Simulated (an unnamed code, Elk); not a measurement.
# Bonding profile in SbAs

```
Sb As
1.0
     2.01275    1.16206    3.61233
    -2.01275    1.16206    3.61233
     0.00000   -2.32412    3.61233
Sb As
1 1
Direct
  0.50000 0.50000 0.50000
  0.00000 0.00000 0.00000
```

Atoms are numbered in the order listed.

The cell is COD entry 9001315, as deposited and not checked against the literature; nothing was relaxed.

No spin–orbit coupling, which matters for the heavy atoms here.

Method: Elk 11.2.3 with local patches, DFT, PBE, all-electron APW+lo, Dirac cores, scalar-relativistic bands.

The runs use a Γ-centred 10×10×10 k mesh, Fermi–Dirac smearing of 0.0272 eV, R·Kmax = 8 on the mean sphere radius, lmax = 10, no spin polarisation; the unnamed code's LAPW agrees with Elk's plain run of this crystal in finding no gap (where the two part, Elk's levels and gaps are left out).

The line runs from the nucleus of As2 to its nearest neighbour, Sb1 or a periodic image of it, 2.943 Å away.

Sphere radii: Sb 2.60, As 2.40 bohr.

The ELF can kink where the line crosses a sphere's surface.

Rows next to the minimum are withheld:

| x (Å) | density (e/Å³) | ELF |
| --- | --- | --- |
| 0.100 | 626 | 0.73 |
| 0.299 | 49.3 | 0.77 |
| 0.499 | 6.21 | 0.43 |
| 0.698 | 1.31 | 0.19 |
| 0.898 | 0.63 | 0.43 |
| 1.896 | 0.498 | 0.32 |
| 2.095 | 1.08 | 0.25 |
| 2.295 | 3.98 | 0.49 |
| 2.494 | 17.8 | 0.77 |
| 2.694 | 60.6 | 0.22 |

Problem. What are the place and value of the density minimum between the two nuclei?

Solution. 0.28 e/Å³, about 1.45 Å from As2, where the ELF is 0.54.

Wall-clock times with 2 atoms in the input: unnamed code, 32 s on one thread of Intel Xeon Platinum 8488C (Sapphire Rapids). The times give a sense of scale. Some hosts were shared, so the times are rough. The unnamed code was a development build.
